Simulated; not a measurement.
A 4-atom cell of ZnSe started from a crystallographic database, relaxed with r2SCAN. Space group P6_3mc (No. 186), hexagonal; conventional cell a = 4.000 Å, c = 6.569 Å, 22.75 Å³ an atom. Zn has 4 Se at 2.45–2.46 Å; Se has 4 Zn at 2.45–2.46 Å.

```
CELL_PARAMETERS angstrom
3.99978 0.00000 0.00000
-1.99989 3.46391 0.00000
0.00000 0.00000 6.56946
ATOMIC_POSITIONS crystal
Zn 0.33333 0.66667 0.00547
Zn 0.66667 0.33333 0.50547
Se 0.33333 0.66667 0.37953
Se 0.66667 0.33333 0.87953
```

4 runs of the program on this cell differ in the functional (and in the settings that go with it). Levels are in eV from each run's valence top; v1 is the last filled band, c1 the first empty one.

Run A, mean stress +1.0 GPa (compression positive):

| point | v4 | v3 | v2 | v1 | c1 | c2 |
| --- | --- | --- | --- | --- | --- | --- |
| Γ | -0.97 | -0.09 | 0.00 | 0.00 | 3.08 | 4.10 |
| M | -3.52 | -2.36 | -1.85 | -0.96 | 4.75 | 5.39 |
| K | -4.06 | -2.53 | -2.53 | -2.32 | 5.42 | 7.50 |
| A | -0.52 | -0.52 | -0.52 | -0.52 | 4.61 | 4.61 |
| L | -1.78 | -1.78 | -1.73 | -1.73 | 4.60 | 4.60 |
| H | -3.30 | -3.30 | -1.44 | -1.44 | 5.56 | 5.56 |

Run B, mean stress +1.5 GPa (compression positive):

| point | v4 | v3 | v2 | v1 | c1 | c2 |
| --- | --- | --- | --- | --- | --- | --- |
| Γ | -0.94 | -0.09 | 0.00 | 0.00 | 2.30 | 3.32 |
| M | -3.41 | -2.29 | -1.79 | -0.93 | 4.02 | 4.58 |
| K | -3.92 | -2.45 | -2.45 | -2.23 | 4.74 | 6.60 |
| A | -0.50 | -0.50 | -0.50 | -0.50 | 3.81 | 3.81 |
| L | -1.73 | -1.73 | -1.68 | -1.68 | 3.85 | 3.85 |
| H | -3.18 | -3.18 | -1.40 | -1.40 | 4.77 | 4.77 |

Run C, mean stress -3.3 GPa (compression positive):

| point | v4 | v3 | v2 | v1 | c1 | c2 |
| --- | --- | --- | --- | --- | --- | --- |
| Γ | -0.91 | -0.09 | 0.00 | 0.00 | 1.07 | 2.16 |
| M | -3.29 | -2.21 | -1.74 | -0.89 | 2.94 | 3.40 |
| K | -3.78 | -2.36 | -2.36 | -2.13 | 3.72 | 5.33 |
| A | -0.48 | -0.48 | -0.48 | -0.48 | 2.62 | 2.62 |
| L | -1.68 | -1.68 | -1.62 | -1.62 | 2.74 | 2.74 |
| H | -3.06 | -3.06 | -1.35 | -1.35 | 3.62 | 3.62 |

Run D, mean stress +2.2 GPa (compression positive):

| point | v4 | v3 | v2 | v1 | c1 | c2 |
| --- | --- | --- | --- | --- | --- | --- |
| Γ | -0.90 | -0.09 | 0.00 | 0.00 | 1.33 | 2.35 |
| M | -3.25 | -2.19 | -1.71 | -0.89 | 3.10 | 3.57 |
| K | -3.73 | -2.33 | -2.33 | -2.11 | 3.89 | 5.44 |
| A | -0.48 | -0.48 | -0.48 | -0.48 | 2.81 | 2.81 |
| L | -1.66 | -1.66 | -1.60 | -1.60 | 2.92 | 2.92 |
| H | -3.01 | -3.01 | -1.34 | -1.34 | 3.77 | 3.77 |

Question: Match the runs to LDA, PBE, DDH-PBE0, PBE0.

Answer: A is PBE0, B is DDH-PBE0, C is LDA, D is PBE. In order of the gap: LDA 1.07, PBE 1.33, DDH-PBE0 2.30, PBE0 3.08 eV.

The values are computed, spin-unpolarised, and not measurements.

The runs are scalar-relativistic, without spin-orbit coupling.

The stress of a hybrid is loosely converged in these runs.

The meshes of the hybrids are coarse, so their gaps aren't converged to the digits shown.

Time and hardware: 7 timed runs behind this (inputs of 4 atoms) took 19 s to 9.5 min of wall time each (median 57 s), on 2 threads of Arm Neoverse N1. Among them: LDA single point, 19 s; PBE relaxation, 25 s; PBE band structure, 27 s; r2SCAN relaxation, 57 s; PBE0 single point, 6.3 min. Launch command: `dft run input.yaml --threads 2 --pin off --max-ram 2211MiB --backend cpu --events-out ev --progress --plain --runs-dir out`. This isn't a like-for-like benchmark. The hosts were shared, so the times are rough. The program was a development build.
